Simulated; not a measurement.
A 3-atom cell of CdI2 started from a crystallographic database, relaxed with r2SCAN+rVV10. Space group P-3m1 (No. 164), trigonal; a = 4.248 Å, c = 6.884 Å in the conventional setting, 35.87 Å³ an atom. Around Cd lie 6 I at 2.99 Å; around I lie 3 Cd at 2.99 Å.

The axes x, y and z are those of this cell:
```
CELL_PARAMETERS angstrom
4.24836 0.00000 0.00000
-2.12418 3.67918 0.00000
0.00000 0.00000 6.88442
ATOMIC_POSITIONS crystal
Cd 0.00000 0.00000 0.00000
I 0.33333 0.66667 0.24956
I 0.66667 0.33333 0.75044
```

Unstrained: The PBE gap is indirect, 2.329 eV (k = (-1/8, 1/8, 0.203) to k = (0, 0.456, 0.359)), below the direct gap of 2.621 eV at Γ. With r2SCAN the valence top lies at k = (-1/8, 1/8, 0.203) and the conduction bottom at k = (0, 0.456, 0.359), 2.780 eV higher; the smallest vertical gap, at k = (0, 0.417, 1/4), is 3.147 eV. With HSE06 the valence top lies at k = (-1/8, 1/8, 0.203) and the conduction bottom at k = (0, 0.456, 0.359), 3.286 eV higher; the smallest vertical gap, at Γ, is 3.644 eV. Meshes: PBE 12×12×4, r2SCAN 12×12×4, HSE06 6×6×4. Strains are changes of length per length. After each strain the atoms were relaxed again with r2SCAN+rVV10 within the symmetry that the strain leaves, so tilts or polar shifts that break it weren't tested; points keep the names that they have in the unstrained zone. The values are computed, spin-unpolarised, and not measurements.

Q: Apply uniaxial -5.6 % along y, other directions held. How far does the gap move, against the unstrained cell?

A: PBE: the gap goes from 2.329 to 1.926 eV (-0.403 eV); the edges go from (-1/8, 1/8, 0.203) → (0, 0.456, 0.359) to A → (0, 0.458, 0.354). r2SCAN: the gap goes from 2.780 to 2.365 eV (-0.415 eV); the edges go from (-1/8, 1/8, 0.203) → (0, 0.456, 0.359) to A → (0, 0.458, 0.354). HSE06: the gap goes from 3.286 to 2.866 eV (-0.420 eV); the edges go from (-1/8, 1/8, 0.203) → (0, 0.456, 0.359) to A → (0, 0.458, 0.354).

Q: Apply uniaxial +2.78 % along z, other directions held. How far does the gap move, against the unstrained cell?

A: PBE: the gap goes from 2.329 to 2.334 eV (+0.005 eV); the edges go from (-1/8, 1/8, 0.203) → (0, 0.456, 0.359) to (-0.109, 0.109, 0.229) → (0, 0.469, 0.380). r2SCAN: the gap goes from 2.780 to 2.781 eV (+0.001 eV); the edges go from (-1/8, 1/8, 0.203) → (0, 0.456, 0.359) to (-0.109, 0.109, 0.229) → (0, 0.469, 0.380). HSE06: the gap goes from 3.286 to 3.292 eV (+0.006 eV); the edges go from (-1/8, 1/8, 0.203) → (0, 0.456, 0.359) to (-0.109, 0.109, 0.229) → (0, 0.469, 0.380).

Spin-orbit coupling is left out, which matters wherever the heavy atoms make up the band edges.

Where an edge lies off the special points, it is a point of the mesh or the k point where a search put PBE's edge or least direct gap, reused for the other functionals, whose own edges may lie a little apart.

Coordinates of k points refer to the reciprocal vectors of the primitive cell of the runs.

The meshes of the hybrids are coarse, so their gaps aren't converged to the digits shown.

Wall time of the runs with 3 atoms in the input: PBE single point (3 runs), 4.8 to 8.6 s each; r2SCAN single point (3 runs), 11 to 20 s each; HSE06 single point (3 runs), 1.9 to 2.2 min each. They ran on 4 threads of Arm Neoverse V1. Launch command: `dft run input.yaml --threads 4 --pin off --max-ram 5529MiB --backend cpu --events-out ev --progress --plain --runs-dir out`. Each time covers all that its run computed. The hosts were shared, so the times are rough. The program was a development build.
